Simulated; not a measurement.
How HfS$_{3}$ stores the work of compression

The calculation used an electronic-structure code, DFT PBEsol, scalar-relativistic, plane waves, PAW. Run with 420 eV cutoff, 6×8×4 k-mesh, Gaussian smearing of 0.02 eV, no spin polarisation.

Starting point, cell and atoms relaxed:

```xyz
8
Lattice="5.0389 0.0000 0.0178 0.0000 3.5680 0.0000 -1.1521 0.0000 9.0059" Properties=species:S:1:pos:R:3 pbc="T T T"
Hf    0.6785    2.6760    5.8826
Hf    3.2083    0.8920    3.1411
S     4.2594    2.6760    1.6058
S    -0.3726    0.8920    7.4179
S     0.6854    0.8920    4.0269
S     3.2014    2.6760    4.9968
S     1.7189    0.8920    7.4280
S     2.1679    2.6760    1.5957
```

Cell and atoms were relaxed at each target pressure within the start's symmetry (P2_1/m), at zero temperature; other phases can be more stable under pressure. H = E + PV with P the target; E is the free energy at the smearing used, whose derivative the pressure is, per atom and counted from zero pressure.

Spin-orbit coupling is left out, which matters for the bands and energies of heavy elements.

| P (GPa) | V (Å³/atom) | E − E0 (meV) | H − H0 (meV) |
| --- | --- | --- | --- |
| 0 | 20.249 | 0.0 | 0.0 |
| 1 | 19.582 | 1.9 | 124.1 |
| 4 | 18.496 | 17.8 | 479.6 |
| 12 | 16.885 | 94.4 | 1359.0 |

Problem. Thermodynamics gives dH/dP = V along a relaxed path. Integrate V over P by the trapezoid rule and compare with the computed enthalpies.

Solution. With 1 eV/Å³ = 160.22 GPa, each step adds the mean volume times ΔP / 160.22:
| P (GPa) | ∫V dP (meV) | H − H0 (meV) | difference (meV) |
| --- | --- | --- | --- |
| 1 | 124.3 | 124.1 | 0.2 |
| 4 | 480.8 | 479.6 | 1.2 |
| 12 | 1364.1 | 1359.0 | 5.1 |

V(P) curves upward, so the trapezoid rule runs high; integrating a smooth curve through the same points (P as a polynomial of degree 3 in ln V) puts that excess at about 5.0 meV at 12 GPa, against the 5.1 meV found.

Problem. At 12 GPa, how much of the enthalpy change is stored energy and how much is the PV term?

Solution. E rises by 94 meV/atom and PV is 12 × 16.885 / 160.22 = 1265 meV/atom, so PV makes 93 % of ΔH. So between rival structures at high pressure a small difference in volume can outweigh the difference in energy: 1 % of this volume is worth 12.6 meV/atom at this pressure.

Problem. What bulk modulus do the lowest pressures give?

Solution. From the pressures that the runs reached, 0.00 GPa (20.249 Å³) and 1.00 GPa (19.582 Å³), B = −ΔP/Δln V = 1.00 / 0.0335 = 30 GPa, a mean over that range. Where layers or molecules are held by dispersion forces, this functional describes the zero-pressure volume and B poorly.

Problem. The gap is 0.886 eV at 0.00 GPa and 0.854 eV at 1.00 GPa. What pressure coefficient and volume deformation potential follow?

Solution. dE_g/dP = -31.5 meV/GPa, and a_V = dE_g/d ln V = −B dE_g/dP = 0.94 eV. A gap that closes or barely moves under pressure is usual where the conduction edge lies away from the zone centre, has d character, or where the bands broaden faster than they shift. If the edges move to other points of the zone within the range, this is a mean of two slopes. Gaps are Kohn–Sham gaps over the whole zone.

Time and hardware: 7 of the runs behind this (inputs of 8 atoms) needed 51 s to 2.6 min of wall time each (median 75 s), on 2 to 4 threads of Intel Xeon Platinum 8488C (Sapphire Rapids). For example: PBEsol cell relaxation, 75 s on 4 threads. Launch command of the longest: `dft run input.yaml --threads 2 --pin off --max-ram 5120MiB --backend cpu --events-out ev --progress --plain --runs-dir out`. The hosts were shared with other jobs. The program was a development build.
